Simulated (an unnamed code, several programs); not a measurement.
NaAsF6 (Fm-3m) from a database of computed structures, relaxed with r2SCAN in the unnamed code (plane waves, PAW): the symmetry is Fm-3m (No. 225, cubic); conventional cell a = 8.008 Å, 16.05 Å³ an atom. Around Na lie 6 F at 2.27 Å; around As lie 6 F at 1.74 Å; around F lie 1 As at 1.74 Å and 1 Na at 2.27 Å. The cell was then scaled with its shape and fractional coordinates held, which makes it stiffer than a relaxed compression. No spin polarisation and no zero-point or thermal motion.

| V (Å³/atom) | E (meV/atom) |
| --- | --- |
| 15.084 | 17.76 |
| 16.047 | 0.00 |
| 16.528 | 3.69 |
| 17.010 | 14.05 |

Task: Pass a cubic E = c₀ + c₁u + c₂u² + c₃u³, with u = V − 16.167 Å³, through these points.

Result: c₀ = 0.23, c₁ = +3.903, c₂ = 16.453, c₃ = -1.9372 (meV and Å³).

Task: Where is the minimum, and what bulk modulus follows?

Result: dE/du = 0 at u = -0.116, so V₀ = 16.05 Å³. B = V₀ d²E/dV² = 16.05 × (2c₂ + 6c₃u) = 16.05 × 34.257 = 550 meV/Å³, and 1 meV/Å³ is 0.16022 GPa: 88 GPa. A third-order Birch-Murnaghan fit to all five points gives 16.05 Å³ and 87 GPa.

Task: Predict the energy and the pressure at the withheld volume, 15.565 Å³.

Result: With u = -0.602: E ≈ 4.27 meV and P = −dE/dV ≈ +2.89 GPa. The run gives 4.17 meV and, from its stress, +2.87 GPa.

Timing: 5 of the runs behind this (r2SCAN single point; inputs of 8 atoms) took 3.3 to 3.7 s of wall time each (median 3.4 s), on 2 threads of Arm Neoverse V2. Launch command: `dft run input.yaml --threads 2 --pin off --max-ram 3686MiB --backend cpu --events-out ev --progress --plain --runs-dir out`. The hosts were shared, so the times are rough. The unnamed code was a development build.
